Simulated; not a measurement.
The system is BiSe.

```
Bi Se
1.0
     0.00000    2.99500    2.99500
     2.99500    0.00000    2.99500
     2.99500    2.99500    0.00000
Bi Se
1 1
Cartesian
  0.0000 0.0000 0.0000
  2.9950 2.9950 2.9950
```

Measurements of this composition are mostly on another form, of space group No. 164.

```yaml
Program: an electronic-structure code
Task: relaxation of cell and atoms
Functional: revPBE
Potentials_or_basis: built-in PAW
Cutoff: "420 eV (not typed: the program's choice for these potentials)"
k_mesh: 8 × 8 × 8
Occupations: fermi-dirac, width 0.05 eV
Spin: no spin polarisation
```

At the start: volume 26.87 Å³/atom.

Task: How do energy, volume and symmetry change on relaxing?

Result: It ends after 5 steps and the volume is 29.89 Å³/atom (+11.3 %); space group Fm-3m (No. 225, to 0.05 Å).

The path:
| step | energy change (eV) | largest force (eV/Å) | volume (Å³) |
| --- | --- | --- | --- |
| 1 | 0.0000 | 0.0000 | 53.73 |
| 2 | -0.1079 | 0.0000 | 61.98 |
| 3 | -0.1198 | 0.0000 | 60.17 |
| 4 | -0.1202 | 0.0000 | 59.78 |
| 5 | -0.1209 | 0.0000 | 59.78 |

Final structure:
```cif
data_structure
_symmetry_space_group_name_H-M 'P 1'
_symmetry_Int_Tables_number 1
_cell_length_a 4.3889
_cell_length_b 4.3889
_cell_length_c 4.3889
_cell_angle_alpha 60.000
_cell_angle_beta 60.000
_cell_angle_gamma 60.000
_cell_volume 59.78
loop_
_atom_site_label
_atom_site_type_symbol
_atom_site_fract_x
_atom_site_fract_y
_atom_site_fract_z
_atom_site_occupancy
Bi1 Bi 0.00000 0.00000 0.00000 1
Se1 Se 0.50000 0.50000 0.50000 1
```

Caveat: the plane-wave basis is chosen anew once the cell has moved, so the energies of steps on either side of that aren't comparable; the volume moved by +11 % from the deposited cell, more than functionals usually miss; the PAW data sets come from PBE, with cores solved anew for the run's functional, which leaves a small shift of forces and pressure.

Cost: the revPBE cell relaxation behind this (2 atoms in its input) took 3.4 s on 2 threads of Intel Xeon 6975P-C (Granite Rapids), with a peak memory of 0.43 GiB. Launch command: `dft run input.yaml --threads 2 --pin off --max-ram 5632MiB --backend cpu --events-out ev --progress --plain --runs-dir out`. The host was shared, and the program was a development build.
